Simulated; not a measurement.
**CsPH2O4, one structure, two calculations**

Cell: a computed structure from the Materials Project (it need not be an observed phase), atoms as given.

Space group P2_1 (No. 4); a = 4.8763, b = 6.2579, c = 7.8560 Å, β = 106.54°.

```csv
site,Wyckoff,site symmetry,x,y,z
Cs,2a,1,0.2630,0.2194,0.7348
H3,2a,1,0.0364,0.9838,0.0244
H5,2a,1,0.6802,0.2236,0.3546
P,2a,1,0.2078,0.2302,0.2381
O9,2a,1,0.2134,0.0193,0.1300
O11,2a,1,0.2067,0.4236,0.1225
O13,2a,1,0.0277,0.7237,0.6741
O15,2a,1,0.4968,0.2199,0.3905
```

One atom of each set is listed.

First run. The numbers come from a DFT calculation (PBE, plane waves and PAW, scalar-relativistic, 420 eV cutoff, Γ-centred 5×4×3 k-points, Fermi–Dirac smearing 0.02 eV).

```csv
site,V_zz (10²¹ V/m²),η
Cs,-0.86,0.62
H3,1.86,0.10
H5,2.48,0.09
P,-3.29,0.74
O9,10.63,0.74
O11,7.97,0.33
O13,8.75,0.13
O15,11.22,0.74
```

Second run. The same atoms and settings, except that the functional is r2SCAN and the cutoff is 500 eV.

(1) What does the second run give?

Results:

(1) 

```tsv
site	V_zz	η	change of V_zz
Cs	-0.97	0.52	-0.11
H3	1.74	0.11	-0.12
H5	2.37	0.10	-0.11
P	-3.46	0.75	-0.17
O9	10.83	0.75	+0.20
O11	8.15	0.32	+0.18
O13	8.82	0.14	+0.07
O15	11.40	0.74	+0.18
```

The largest change of V_zz is on O9, from 10.63 to 10.83. In per cent, |V_zz| changes by +13 on Cs, -7 to -5 on H, +5 on P, +1 to +2 on O (all sites that start above 0.5).

Without spin–orbit coupling (the program notes it for Cs) the gradients can shift by some per cent, and by up to a factor of two, as the program warns.
For the first run: At this cell the principal stresses reach 5 GPa in size with PBE, which can matter for small gradients. The largest force is 0.9 eV/Å, so the atoms aren't at the calculated equilibrium and relaxing them would move these values.
For the second run: The largest force is 0.3 eV/Å, so the atoms aren't at the calculated equilibrium and relaxing them would move these values.

Cost: of two timed runs behind this (inputs of 16 atoms), the shorter took 37 s of wall time and the longer 62 s, on one thread of AMD EPYC 7R13 (Zen 3). Launch command: `dft run input.yaml --threads 1 --pin off --max-ram 2560MiB --backend cpu --events-out ev --progress --plain --runs-dir out`. The hosts were shared, so the times are rough. The program was a development build.
